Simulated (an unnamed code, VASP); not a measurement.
One calculation of CaF2, two programs

```xyz
3
Lattice="0.0000 2.4897 2.4897 2.4897 0.0000 2.4897 2.8174 2.8174 -0.3277" Properties=species:S:1:pos:R:3 pbc="T T T"
Ca    0.1741    0.1741   -0.1741
F     1.3602    1.3602    1.1295
F     3.7729    3.7729    3.6962
```

Alike in both runs: task single point; functional PBE; k mesh 8 × 8 × 8; occupations gaussian, width 0.02 eV; no spin polarisation.

```csv
,VASP,unnamed code
version,VASP 6.6.1,unnamed code
potentials or method,"VASP PAW PBE potentials, release 64 (Ca_sv, F)","scalar-relativistic, plane waves, PAW"
plane-wave cutoff (eV),520,420
valence electrons in the cell,24,24
```

|  | VASP | unnamed code | unnamed code less VASP |
| --- | --- | --- | --- |
| gap on the k mesh at the Fermi level (eV) | 7.47 | 7.50 | +0.025 |
| least direct gap on the mesh (eV) | 7.74 | 7.76 | +0.027 |
| pressure (GPa) | 26.3 | 25.3 | -0.99 |
| largest component of the traceless stress (GPa) | 1.86 | 1.61 | -0.257 |
| rms of the force components (eV/Å) | 2.242 | 2.151 | -0.0910 |

Atom by atom the forces differ by 0.096 eV/Å (rms over components). With one functional, cell and mesh, what is left measures potentials, basis and numerics.

Caveats: so large a pressure means that the cell lies far from this level's equilibrium, or that cutoff or potentials fall short (VASP); forces of over 1 eV/Å show positions far from the minimum, so gaps and moduli don't describe the material at rest. A k mesh can miss the band edges.

Time and hardware:

|  | VASP | unnamed code |
| --- | --- | --- |
| wall time | not given | 1.6 s |
| run on | 1 core | 1 thread |
| processor | AMD EPYC 7R13 | not recorded |
| launch command | `mpirun -np 1 vasp_std > vasp.out` | `dft run input.yaml --threads 1 --pin off --max-ram 1331MiB --backend cpu --events-out ev --progress --plain --runs-dir out` |

Each time is that of a single run on a shared host, so it is rough. A time includes anything else that the run computed. The unnamed code was a development build. These times show the scale of the cost.
